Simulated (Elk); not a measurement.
## Nb: equation of state with LDA

Nb:

```xyz
1
Lattice="-1.6640 1.6640 1.6640 1.6640 -1.6640 1.6640 1.6640 1.6640 -1.6640" Properties=species:S:1:pos:R:3 pbc="T T T"
Nb    0.0000    0.0000    0.0000
```

| Quantity | Value |
| --- | --- |
| Program | Elk 11.2.3 (patched build) |
| Task | equation of state |
| Functional | LDA |
| Potentials or basis | APW+lo converged |
| rgkmax | 10 |
| k mesh | 11 × 11 × 11 |
| Occupations | fermi-dirac, width 0.05 eV |
| Spin | no spin polarisation |

The equilibrium volume is 17.20 Å³/atom (rough: see the caveat) and the bulk modulus is 187 GPa (rough).

Energy against volume, from the lowest point:
| volume (Å³/atom) | energy (meV/atom) |
| --- | --- |
| 17.322 | 0.00 |
| 17.691 | 7.45 |
| 18.060 | 23.03 |
| 18.428 | 46.06 |
| 18.797 | 75.90 |
| 19.165 | 111.97 |
| 19.534 | 153.65 |

All runs of the series together: 48 s on 4 threads of Arm Neoverse V2 (shared host).

Caveat: the minimum lies near or beyond the end of the volumes run.
